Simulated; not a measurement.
# Cu3N under changes of volume

One of the cells (13.794 Å³/atom); the others are scaled copies at fixed shape and fractional positions:

```
Cu N
1.0
     3.80700    0.00000    0.00000
     0.00000    3.80700    0.00000
     0.00000    0.00000    3.80700
Cu N
3 1
Cartesian
  0.0000 0.0000 1.9035
  0.0000 1.9035 0.0000
  1.9035 0.0000 0.0000
  0.0000 0.0000 0.0000
```

* Program: an electronic-structure code
* Functional: PBE
* Potentials or basis: built-in PAW
* Cutoff: 420 eV (not typed: the program's choice for these potentials)
* k mesh: 7 × 7 × 7
* Occupations: fermi-dirac, width 0.05 eV
* Spin: no spin polarisation

| volume (Å³/atom) | energy over the lowest point (meV/atom) | pressure (GPa) | gap on the mesh (eV) |
| --- | --- | --- | --- |
| 12.966 | ? | ? | ? |
| 13.242 | 16.76 | 7.4 | 0.91 |
| 13.518 | 6.50 | 4.5 | 0.94 |
| 13.794 | 1.11 | 1.8 | 0.97 |
| 14.070 | 0.00 | -0.5 | 1.00 |
| 14.346 | 2.78 | -2.6 | 1.03 |
| 14.622 | 8.94 | -4.5 | 1.06 |

Question: What does the run at 12.966 Å³/atom give?

Answer: Energy over the lowest point 32.35 meV/atom; pressure 10.8 GPa; gap on the mesh 0.88 eV.

Worked out: A Birch-Murnaghan fit of order 3 (a polynomial in V^(-2/3)) to the other rows has its minimum at 14.01 Å³/atom with B0 = V·E''(V) = 116 GPa and B' = 4.9. It gives 32.48 meV/atom at 12.966 Å³/atom, against the run's 32.35, and -dE/dV = 10.8 GPa, against 10.8. A straight line through the other rows of the gap, of slope 1.51 eV per unit of ln V, extrapolates to 0.88 eV, against the run's 0.88.

Energies are extrapolated to zero smearing.

Caveats: odd divisions of the mesh miss points on the zone boundary, where band edges often lie, so the gap on the mesh can be too wide.

A mesh can miss the band edges.

Timing: 7 timed runs behind this (PBE single point; inputs of 4 atoms) needed 1.6 to 2.4 s of wall time each (median 1.9 s), on one thread of Intel Xeon at 2.3 GHz. Launch command: `dft run input.yaml --threads 1 --pin off --max-ram 3584MiB --backend cpu --events-out ev --progress --plain --runs-dir out`. The hosts were shared, so the times are rough. The program was a development build.
